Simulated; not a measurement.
The system is CrTe2.

```
Te Cr
1.0
     3.86326    0.00000    0.00000
    -1.93163    3.34568    0.00000
     0.00000    0.00000    6.19955
Te Cr
2 1
Cartesian
  1.9316 1.1152 4.6365
  0.0000 2.2305 1.5631
  0.0000 0.0000 3.0998
```

The cell is a database's computed one.

Base run:

```yaml
Program: an electronic-structure code
Functional: RPBE
Potentials_or_basis: built-in PAW
Cutoff: "420 eV (not typed: the program's choice for these potentials)"
k_mesh: 8 × 8 × 5
Occupations: fermi-dirac, width 0.05 eV
Spin: collinear spin, ferromagnetic start
Starting_moments: "[0.0, 0.0, 3.0] μB"
```

Its results: band gap on the k mesh none (metal or under the smearing width); pressure 1.5 GPa; net moment 2.53 μB per cell; site moments Te -0.15; Cr +2.77 μB; largest force 0.063 eV/Å.

**Question.** The run is repeated on the same cell with these changes: functional from RPBE to revPBE. What comes out?

**Answer.** Band gap on the k mesh none (metal or under the smearing width); pressure 0.9 GPa; net moment 2.53 μB per cell; site moments Te -0.15; Cr +2.77 μB; largest force 0.036 eV/Å.

Caveats: spin-orbit coupling is left out, which moves the levels of the heavy elements; this functional lacks dispersion, which binds the layers, so the pressure and a relaxed spacing across them are unreliable; a cell with one magnetic atom can't hold antiferromagnetic order, which such compounds often take; the PAW data sets come from PBE, with cores solved anew for the run's functional, which leaves a small shift of forces and pressure.

Wall-clock times with 3 atoms in the input: revPBE band structure, 16 s; RPBE band structure, 17 s. They ran on 2 threads of Arm Neoverse V2. Launch command: `dft run input.yaml --threads 2 --pin off --max-ram 5632MiB --backend cpu --events-out ev --progress --plain --runs-dir out`. Each time covers all that its run computed. The hosts were shared, so the times are rough. The program was a development build.
